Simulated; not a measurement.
NbAs$_{2}$: a faulty run and its cure

Intended: NbAs$_{2}$, PBE, plane waves and PAW. The input:

```yaml
crystal:
  lattice:
    - [4.6785, -1.69115, 0.0]
    - [4.6785, 1.69115, 0.0]
    - [-3.83223, 0.0, 6.78449]
  atoms:
    - { symbol: Nb, position: [0.8444, 0.8444, 0.3044] }
    - { symbol: Nb, position: [0.1556, 0.1556, 0.6956] }
    - { symbol: As, position: [0.0729, 0.2069, 0.0257] }
    - { symbol: As, position: [0.7931, 0.9271, 0.9743] }
    - { symbol: As, position: [0.6068, 0.5828, 0.3928] }
    - { symbol: As, position: [0.4172, 0.3932, 0.6072] }
basis:
  ecutwfc: 420
kpoints:
  mp_grid: { grid: [12, 12, 6] }
hamiltonian:
  xc: pbe
scf:
  occupations: { method: gaussian, width: 0.1 }
  n_extra_bands: 0
output:
  forces: true
  stress: true
  eigenvalues: true
```

Command:

```bash
dft run input.yaml --threads 1 --pin off --max-ram 2560MiB --backend cpu --events-out ev --progress --plain --runs-dir out
```

From the log:

```text
Error: inconsistent input (scf.n_extra_bands, scf.occupations.method): n_bands = 43 leaves no empty band above the 43 bands per channel that the deck's 86 electrons occupy, and the occupations search for the Fermi level (a smearing at a finite width, or tetrahedra): a level found among occupied bands alone can fill a metal as an insulator …
```

Task: What is the cause?
A. A key that the program doesn't know
B. No empty bands beside a smearing
C. Plain mixing at a large step in a long cell
D. A Hubbard U on a shell that the atom lacks
E. A functional's name that the program doesn't know

Result: B. A smearing spreads electrons over states above the Fermi level, and these must be among the bands solved. The cure is more bands.

Fix:

```diff
 scf:
-  n_extra_bands: 0
```

The mended run converges, with no gap, a largest force of 1.049 eV/Å.

Time of the mended run: 4.7 min on 1 thread of Intel(R) Xeon(R) Processor @ 2.50GHz (Skylake/Cascade Lake) (shared host), peak memory 1.1 GiB.